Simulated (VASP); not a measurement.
Runs of VASP 6.6.1 on AgI. All rows change the cell; the cell of one of them follows. Symmetry: P4/nmm, No. 129, tetragonal system. Conventional cell: a = 4.471 Å, b = 4.471 Å, c = 6.978 Å, α = 90.00°, β = 90.00°, γ = 90.00°. Ag (site symmetry -4m2) is surrounded by 4 I at 2.97 Å and 4 Ag at 3.16 Å. I (site symmetry 4mm) has 4 Ag at 2.97 Å as nearest neighbours. Measurements of this composition are mostly on another form, of space group No. 229.

```tsv
cell	gap on the mesh (eV)	pressure (GPa)	largest force (eV/Å)
strain +0.000 along x and y, +0.050 along z, atoms carried along	1.35	-3.3	0.77
strain -0.025 along x and y, +0.050 along z, atoms carried along	1.31	(b)	(c)
strain -0.050 along x and y, +0.025 along z, atoms carried along	1.29	0.5	0.07
strain +0.025 along x and y, -0.050 along z, atoms carried along	1.38	-1.8	(a)
```

Alike in all rows: task single point; level PBEsol; potentials or basis VASP PAW PBE potentials, release 64 (Ag, I); no spin polarisation; k mesh 6 × 6 × 4; cutoff (eV) 520; smearing gaussian 0.05 eV.

Task: Estimate the missing entries.

Result: (a) 0.23; (b) -2.2; (c) 0.51.

Caveats: the PAW data sets were made with another functional, which shifts forces and pressure a little; spin-orbit coupling is left out, which moves the levels of the heavy elements; this functional lacks dispersion, which binds the layers, so the pressure and a relaxed spacing across them are unreliable (some runs).

A k mesh can miss the band edges, and the runs leave out spin-orbit coupling on Ag, I.

Run times: 4 timed runs behind this (PBEsol single point; inputs of 4 atoms) needed 46 to 60 s of wall time each, on one MPI rank of AMD EPYC 9R45 (Zen 5). Launch command: `mpirun -np 1 vasp_std > vasp.out`. The hosts were shared with other jobs, which can slow a run.
